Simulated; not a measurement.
Density of states of NbB2 (P6/mmm, a = 3.108 Å, b = 3.108 Å, c = 3.329 Å, α = 90.00°, β = 90.00°, γ = 120.00°), in states per eV and primitive cell, averaged over bins of 0.4 eV. Computed with an electronic-structure code, DFT PBE, scalar-relativistic, plane waves, PAW.

Cutoff 420 eV; k points 15×15×12 on the computed 3-atom cell (Γ-centred); Gaussian smearing, width 0.10 eV; no spin polarisation.

The cell is relaxed at this level. The states (both spins) are summed by tetrahedra on a 23×23×18 mesh at the self-consistent density. Energies are bin centres; the table starts no lower than −8 eV and ends at 6 eV, or lower where the solved bands end.

It is a metal at this level.

```tsv
E − E_F (eV)	total	Nb 4d	B 2p	B 2s	Nb 5s
-7.85	0.58	0.13	0.32	0.10	0.01
-7.45	0.62	0.14	0.35	0.08	0.02
-7.05	0.80	0.18	0.47	0.07	0.03
-6.65	0.76	0.18	0.48	0.05	0.02
-6.25	1.45	0.33	0.99	0.05	0.03
-5.85	1.14	0.33	0.71	0.05	0.02
-5.45	1.24	0.39	0.75	0.04	0.02
-5.05	1.64	0.59	0.95	0.03	0.03
-4.65	2.65	1.04	1.48	0.04	0.04
-4.25	1.88	0.81	1.00	0.02	0.01
-3.85	1.73	0.83	0.83	0.01	0.01
-3.45	1.09	0.66	0.40	0.00	0.01
-3.05	0.79	0.54	0.24	0.00	0.00
-2.65	0.57	0.41	0.15	0.00	0.00
-2.25	0.33	0.25	0.07	0.00	0.00
-1.85	0.15	0.12	0.03	0.00	0.00
-1.45	0.35	0.27	0.08	0.00	0.00
-1.05	0.56	0.43	0.12	0.00	0.00
-0.65	0.66	0.51	0.14	0.00	0.00
-0.25	0.83	0.62	0.19	0.01	0.00
0.15	1.16	0.85	0.27	0.02	0.00
0.55	1.40	0.99	0.32	0.06	0.01
0.95	1.38	1.00	0.29	0.04	0.01
1.35	1.44	1.05	0.29	0.05	0.01
1.75	1.57	1.17	0.30	0.06	0.01
2.15	1.79	1.33	0.36	0.07	0.01
2.55	2.27	1.66	0.46	0.10	0.01
2.95	1.68	1.15	0.36	0.11	0.01
3.35	1.22	0.71	0.31	0.15	0.01
3.75	1.06	0.55	0.28	0.17	0.02
4.15	0.79	0.38	0.26	0.09	0.04
4.55	0.90	0.36	0.32	0.14	0.04
4.95	1.43	0.51	0.52	0.28	0.05
5.35	1.54	0.42	0.71	0.28	0.04
5.75	1.30	0.34	0.61	0.20	0.04
```

The columns after the total are the main Löwdin projections on the occupied valence shells of the potentials; 2 others are left out. The rest of the total lies in those, in shells that are empty in the free atom, which aren't projected, and between the atoms.

Cost: 1 run of about 0.42 core-minutes, on Intel Xeon 6975P-C (Granite Rapids) (shared hosts).